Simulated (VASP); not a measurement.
GaAs: band structure with PBE

GaAs:

```
As Ga
1.0
     3.99359    0.00000    0.00000
    -1.99680    3.45855    0.00000
     0.00000    0.00000    6.58611
As Ga
2 2
Direct
  0.66667 0.33333 0.87402
  0.33333 0.66667 0.37402
  0.66667 0.33333 0.49998
  0.33333 0.66667 0.99998
```

Measurements of this composition are mostly on another form, of space group No. 216.

```
Program                : VASP 6.6.1
Task                   : band structure
Functional             : PBE
Potentials or basis    : VASP PAW PBE potentials, release 64 (As_GW, Ga_d_GW)
Cutoff                 : 600 eV
k mesh                 : 8 × 8 × 4
Occupations            : fermi-dirac, width 0.05 eV
Spin                   : no spin polarisation
Further INCAR settings : ALGO = Normal; EDIFF = 1e-07
```

- Band gap on the k mesh: 0.46 eV, direct
- Band gap along the path: 0.46 eV, direct

Levels at the corners of the path, in eV from the valence-band top:
| point | band 15 | band 16 | band 17 | band 18 | band 19 | band 20 | band 21 | band 22 |
| --- | --- | --- | --- | --- | --- | --- | --- | --- |
| Γ | -1.25 | -0.18 | 0.00 | 0.00 | 0.46 | 0.70 | 3.48 | 3.48 |
| M | -4.11 | -2.72 | -2.42 | -1.22 | 1.32 | 2.28 | 3.78 | 4.55 |
| M | -4.11 | -2.72 | -2.42 | -1.22 | 1.32 | 2.28 | 3.78 | 4.55 |
| K | -4.54 | -3.07 | -3.07 | -2.83 | 2.22 | 4.70 | 4.70 | 6.28 |
| K | -4.54 | -3.07 | -3.07 | -2.83 | 2.22 | 4.70 | 4.70 | 6.29 |
| Γ | -1.25 | -0.18 | 0.00 | 0.00 | 0.46 | 0.70 | 3.48 | 3.48 |
| Γ | -1.25 | -0.18 | 0.00 | 0.00 | 0.46 | 0.70 | 3.48 | 3.48 |
| A | -0.71 | -0.71 | -0.71 | -0.71 | 1.43 | 1.43 | 4.29 | 4.29 |
| A | -0.71 | -0.71 | -0.71 | -0.71 | 1.43 | 1.43 | 4.29 | 4.29 |
| L | -2.21 | -2.21 | -2.10 | -2.10 | 1.28 | 1.28 | 2.91 | 2.91 |
| L | -2.21 | -2.21 | -2.10 | -2.10 | 1.28 | 1.28 | 2.91 | 2.91 |
| H | -3.85 | -3.85 | -1.75 | -1.75 | 2.04 | 2.04 | 4.73 | 4.73 |
| H | -3.85 | -3.85 | -1.75 | -1.75 | 2.04 | 2.04 | 4.73 | 4.73 |
| A | -0.71 | -0.71 | -0.71 | -0.71 | 1.43 | 1.43 | 4.29 | 4.29 |
| L | -2.21 | -2.21 | -2.10 | -2.10 | 1.28 | 1.28 | 2.91 | 2.91 |
| M | -4.11 | -2.72 | -2.42 | -1.22 | 1.32 | 2.28 | 3.78 | 4.55 |
| K | -4.54 | -3.07 | -3.07 | -2.83 | 2.22 | 4.70 | 4.70 | 6.29 |
| H | -3.85 | -3.85 | -1.75 | -1.75 | 2.04 | 2.04 | 4.73 | 4.73 |

It took 100 s on 1 thread of AMD EPYC 9R45 (Zen 5) (shared host), peak memory 0.33 GiB.

Caveat: the log is that of the step along the path at fixed density, whose energy, stress, charges and moments have no meaning.
